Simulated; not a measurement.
The cell is a 12-atom cell of TaNO (P2_1/c) from a materials database; cell and atoms were relaxed with r2SCAN. The symmetry is P2_1/c (No. 14, monoclinic); a = 4.972 Å, b = 5.035 Å, c = 5.186 Å, β = 99.6° in the conventional setting, 10.67 Å³ an atom. Around Ta lie 3 O at 2.01–2.16 Å and 4 N at 2.05–2.17 Å; around N lie 4 Ta at 2.05–2.17 Å; around O lie 3 Ta at 2.01–2.16 Å.

```cif
data_structure
_symmetry_space_group_name_H-M 'P2_1/c'
_symmetry_Int_Tables_number 14
_cell_length_a 4.9719
_cell_length_b 5.0349
_cell_length_c 5.1859
_cell_angle_alpha 90.000
_cell_angle_beta 99.639
_cell_angle_gamma 90.000
_cell_volume 127.99
loop_
_atom_site_label
_atom_site_type_symbol
_atom_site_symmetry_multiplicity
_atom_site_Wyckoff_symbol
_atom_site_fract_x
_atom_site_fract_y
_atom_site_fract_z
_atom_site_occupancy
Ta1 Ta 4 e 0.29301 0.45474 0.71609 1
N1 N 4 e 0.44434 0.74402 0.97890 1
O1 O 4 e 0.06218 0.32577 0.34697 1
```

3 runs of a PAW code on this cell differ in the functional (and in the settings that go with it). Levels are in eV from each run's valence top; v1 is the last filled band, c1 the first empty one.

Run A, mean stress -2.0 GPa (compression positive):
```tsv
point	v2	v1	c1	c2
Γ	-0.23	-0.02	4.10	4.84
Z	-0.04	-0.04	4.72	4.72
D	-0.66	-0.66	4.87	4.87
```

Run B, mean stress +5.8 GPa (compression positive):
```tsv
point	v2	v1	c1	c2
Γ	-0.28	-0.02	2.20	2.82
Z	-0.04	-0.04	2.76	2.76
D	-0.61	-0.61	2.88	2.88
```

Run C, mean stress 0.0 GPa (compression positive):
```tsv
point	v2	v1	c1	c2
Γ	-0.27	-0.02	2.56	3.19
Z	-0.05	-0.05	3.12	3.12
D	-0.63	-0.63	3.23	3.23
```

Question: Match the runs to PBE, r2SCAN, PBE0.

Answer: A is PBE0, B is PBE, C is r2SCAN. In order of the gap: PBE 1.98, r2SCAN 2.34, PBE0 3.88 eV. The stress vanishes for r2SCAN, which relaxed the cell.

Spin-unpolarised throughout; all numbers are computed.

Spin-orbit coupling is left out, which matters wherever the heavy atoms make up the band edges.

The stress of a hybrid is loosely converged in these runs.

The meshes of the hybrids are coarse, so their gaps aren't converged to the digits shown.

Wall-clock times with 12 atoms in the input: PBE band structure, 9.2 s; r2SCAN single point, 11 s; r2SCAN relaxation, 38 s; PBE relaxation, 40 s; PBE0 single point, 2.1 min. They ran on one NVIDIA H100 GPU, with 2 threads of AMD EPYC 7R13 (Zen 3). Each time covers all that its run computed. The hosts were shared, and the program was a development build.
